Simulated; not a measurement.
LaS under changes of volume

One of the cells (25.077 Å³/atom); the others are scaled copies at fixed shape and fractional positions:

```
La S
1.0
     0.00000    2.92700    2.92700
     2.92700    0.00000    2.92700
     2.92700    2.92700    0.00000
La S
1 1
Direct
  0.00000 0.00000 0.00000
  0.50000 0.50000 0.50000
```

* Program: an electronic-structure code
* Functional: PBE
* Potentials or basis: all-electron LAPW, scalar-relativistic
* Cutoff: 181 eV (chosen from the basis error)
* Basis error allowed: 0.0005 eV/atom
* k mesh: 8 × 8 × 8
* Occupations: fermi-dirac, width 0.05 eV
* Spin: no spin polarisation

```tsv
volume (Å³/atom)	energy over the lowest point (meV/atom)	pressure (GPa)
23.572	40.39	7.4
24.074	20.93	5.1
24.575	?	?
25.077	1.39	1.3
25.578	0.00	-0.3
26.080	3.44	-1.8
26.581	11.20	-3.1
```

Task: What does the run at 24.575 Å³/atom give?

Result: Energy over the lowest point 8.16 meV/atom; pressure 3.1 GPa.

Worked out: A Birch-Murnaghan fit of order 3 (a polynomial in V^(-2/3)) to the other rows has its minimum at 25.46 Å³/atom with B0 = V·E''(V) = 80 GPa and B' = 4.5. It gives 8.17 meV/atom at 24.575 Å³/atom, against the run's 8.16, and -dE/dV = 3.1 GPa, against 3.1.

Energies are extrapolated to zero smearing.

Cost: 7 timed runs behind this (PBE single point; inputs of 2 atoms) needed 3.4 to 3.5 s of wall time each (median 3.5 s), on 2 threads of Arm Neoverse V2. Launch command: `dft run input.yaml --threads 2 --pin off --max-ram 5120MiB --backend cpu --events-out ev --progress --plain --runs-dir out`. The hosts were shared, so the times are rough. The program was a development build.
